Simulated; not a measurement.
The system is LaSi3Ir.

```
Ir La Si
1.0
    -2.13900    2.13900    4.91500
     2.13900   -2.13900    4.91500
     2.13900    2.13900   -4.91500
Ir La Si
1 1 3
Direct
  0.65530 0.65530 0.00000
  0.00000 0.00000 0.00000
  0.41120 0.41120 0.00000
  0.26150 0.76150 0.50000
  0.76150 0.26150 0.50000
```

* Program: an electronic-structure code
* Task: relaxation of cell and atoms
* Functional: PBE
* Dispersion: D4
* Potentials or basis: built-in PAW
* Cutoff: 420 eV (not typed: the program's choice for these potentials)
* k mesh: 7 × 7 × 7
* Occupations: fermi-dirac, width 0.05 eV
* Spin: no spin polarisation

At the start: volume 17.99 Å³/atom.

Question: Where does the relaxation end?

Answer: It ends after 6 steps and the volume is 17.68 Å³/atom (-1.7 %); space group I4mm (No. 107, to 0.05 Å).

Step by step:
| step | energy change (eV) | largest force (eV/Å) | volume (Å³) |
| --- | --- | --- | --- |
| 1 | 0.0000 | 0.4450 | 89.95 |
| 2 | -0.0167 | 0.2139 | 87.97 |
| 3 | -0.0200 | 0.0583 | 88.34 |
| 4 | -0.0203 | 0.0280 | 88.46 |
| 5 | -0.0205 | 0.0018 | 88.40 |
| 6 | -0.0202 | 0.0018 | 88.40 |

Final structure:
```xyz
5
Lattice="-2.1230 2.1230 4.9032 2.1230 -2.1230 4.9032 2.1230 2.1230 -4.9032" Properties=species:S:1:pos:R:3 pbc="T T T"
Ir    0.0000    0.0000    6.3999
La    0.0000    0.0000   -0.0070
Si    0.0000    0.0000    4.0283
Si    2.1230    0.0000    2.5830
Si    0.0000    2.1230    2.5830
```

Caveat: the plane-wave basis is chosen anew once the cell has moved, so the energies of steps on either side of that aren't comparable; pairwise dispersion overbinds metals, which lowers pressure and volume.

The PBE+D4 cell relaxation behind this (5 atoms in its input) took 68 s of wall time on 2 threads of Arm Neoverse N1, with a peak memory of 0.42 GiB. Command: `dft run input.yaml --threads 2 --pin off --max-ram 5632MiB --backend cpu --events-out ev --progress --plain --runs-dir out`. The host was shared, and the program was a development build.
